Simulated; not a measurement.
# CaF2: the effect of functional

Crystal: CaF2.

```
CELL_PARAMETERS angstrom
3.82311 0.00000 0.00000
0.00000 3.82311 0.00000
0.00000 0.00000 3.08218
ATOMIC_POSITIONS crystal
Ca 0.00000 0.00000 0.50000
F 0.50000 0.00000 0.00000
F 0.00000 0.50000 0.00000
```

The cell comes from a database or a generator and needn't be the stable form of this composition.

The cell isn't the ideal one: volume scaled by 1.06.

Alike in all runs:

- Program: an electronic-structure code
- Task: single point
- Potentials or basis: built-in PAW
- k mesh: 7 × 7 × 9
- Occupations: fermi-dirac, width 0.05 eV
- Spin: no spin polarisation

```tsv
functional	cutoff	gap on the mesh (eV)	pressure (GPa)
r2SCAN	500 eV (not typed: the program's choice for these potentials)	?	?
LDA	420 eV (not typed: the program's choice for these potentials)	4.95	-11.1
PBEsol	420 eV (not typed: the program's choice for these potentials)	5.09	-7.2
```

What does the run with functional r2SCAN give?

gap on the mesh 5.84 eV; pressure -7.0 GPa.

Caveats: odd divisions of the mesh miss points on the zone boundary, where band edges often lie, so the gap on the mesh can be too wide; the PAW data sets come from PBE, with cores solved anew for the run's functional, which leaves a small shift of forces and pressure.

A k mesh can miss the band edges.

Runs at the PBE level aren't shown here.

Wall times with 3 atoms in the input: LDA single point, 1.7 s; PBEsol single point, 2 s; r2SCAN single point, 4 s. They ran on one thread of Intel Xeon at 2.3 GHz. Launch command: `dft run input.yaml --threads 1 --pin off --max-ram 3584MiB --backend cpu --events-out ev --progress --plain --runs-dir out`. This isn't a like-for-like benchmark. The hosts were shared, and the program was a development build.
